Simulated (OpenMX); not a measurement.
Something may be wrong with this OpenMX 3.8.5 calculation of Cu2S.

The input run.py:

```python
from ase import Atoms
from ase.calculators.openmx import OpenMX
from ase.calculators.mixing import SumCalculator
from dftd4.ase import DFTD4

atoms = Atoms(['Cu', 'Cu', 'S'],
              cell=[[0.000972, 2.77218, 2.816661], [2.746659, -0.015029, 2.832662], [2.722769, 2.76429, 0.008861]],
              scaled_positions=[[0.25, 0.25, 0.25], [0.75, 0.75, 0.75], [0.0, 0.0, 0.0]],
              pbc=True)

def calculator():
    omx = OpenMX(
        label='Cu2S',
        command='openmx',
        nohup=True,
        xc='GGA-PBE',
        kpts=(6, 6, 6),
        system_currentdirectory='./',
        data_path='./DFT_DATA13',
        level_of_fileout=1,
        definition_of_atomic_species=[['Cu', 'Cu6.0S-s2p2d1', 'Cu_PBE13S'], ['S', 'S7.0-s2p2d1', 'S_PBE13']],
        hubbard_u_values=[['Cu', '1s', '0.0', '2s', '0.0', '1p', '0.0', '2p', '0.0', '1d', '3.5'], ['S', '1s', '0.0', '2s', '0.0', '1p', '0.0', '2p', '0.0', '1d', '0.0']],
        atoms_speciesandcoordinates_unit='Ang',
        atoms_speciesandcoordinates=[['1', 'Cu', '0', '0', '0', 5.8, 5.2, 'on'], ['2', 'Cu', '0', '0', '0', 5.35, 5.65, 'on'], ['3', 'S', '0', '0', '0', 3.0, 3.0, 'off']],
        scf_spinpolarization='on',
        scf_hubbard_u=True,
        scf_hubbard_occupation='full',
        scf_electronictemperature=580.226,
        scf_energycutoff=500.0,
        scf_maxiter=100,
        scf_eigenvaluesolver='band',
        scf_mixing_type='rmm-diisk',
        scf_init_mixing_weight=0.01,
        scf_min_mixing_weight=0.001,
        scf_max_mixing_weight=0.2,
        scf_mixing_history=40,
        scf_mixing_startpulay=15,
        scf_criterion=1e-07,
        voronoi_charge=True,
        energy_decomposition=True,
        scf_system_charge=3.0,
    )
    return SumCalculator([omx, DFTD4(method='pbe')])

atoms.calc = calculator()
print('forces_eV_A', atoms.get_forces().round(6).tolist())
print('energy_eV', round(atoms.get_potential_energy(), 6))
print('dispersion_eV', round(atoms.calc.mixer.calcs[1].get_potential_energy(atoms), 6))
```

Potentials or basis: OpenMX 2013 PBE set, Cu6.0S-s2p2d1, S7.0-s2p2d1, grid cutoff 500 Ry.

Launch:

```console
$ python run.py > run.log
```

Output:

```text
*******************************************************
 Welcome to OpenMX   Ver. 3.8.5
 Copyright (C), 2002-2014, T. Ozaki
 OpenMX comes with ABSOLUTELY NO WARRANTY.
 This is free software, and you are welcome to
 redistribute it under the constitution of the GNU-GPL.
*******************************************************

Automatic determination of Kerker_factor:   0.492741341586

<Input_std>  Your input file was normally read.
<Input_std>  The system includes 2 species and 3 atoms.

*******************************************************
                     PAO and VPS
*******************************************************

<SetPara_DFT>  PAOs of species Cu were normally found.
<SetPara_DFT>  PAOs of species S were normally found.
<SetPara_DFT>  VPSs of species Cu were normally found.
               Cu_PBE13S.vps is j-dependent.
               In case of scf.SpinOrbit.Coupling=off,
               j-dependent pseudo potentials are averaged by j-degeneracy,
               which corresponds to a scalar relativistic treatment.
[... 348 lines left out ...]
<DFT>  Mixing_weight= 0.020000000000
<DFT>  Uele   =  -10.956278165872  dUele     =   0.000000035110
<DFT>  NormRD =    0.000000022624  Criterion =   0.000000100000
<MD= 1>  Force calculation
  Force calculation #1
  Force calculation #2
  Force calculation #3
  Force calculation #4
  Force calculation #5
<MD= 1>  Total Energy
  Force calculation #6
  Force calculation #7

*******************************************************
                Total Energy (Hartree) at MD = 1
*******************************************************

  Uele  =     -10.956278165872

  Ukin  =     134.348833254974
  UH0   =   -1367.949250531033
  UH1   =       0.022681031150
  Una   =     -55.380146083563
  Unl   =     -63.001050489710
  Uxc0  =     -17.764821585376
  Uxc1  =     -17.764821585835
  Ucore =    1266.984678760021
  Uhub  =       0.043444941757
  Ucs   =       0.000000000000
  Uzs   =       0.000000000000
  Uzo   =       0.000000000000
  Uef   =       0.000000000000
  UvdW  =       0.000000000000
  Utot  =    -120.460452287616

*******************************************************
             MD or geometry opt. at MD = 1
*******************************************************

<Voronoi_Charge>  calculate Voronoi charges
```

Task: Diagnose the run.

Result: The run was cut off at its time limit. The input holds a flaw that was put in on purpose: cell charge far too large (scf.system.charge = 3; scf.maxIter = 100).

Timing: the OpenMX run behind this (3 atoms in its input) was stopped at its time limit after 5 min of wall time on one thread of Arm Neoverse V1. The host was shared with other jobs.
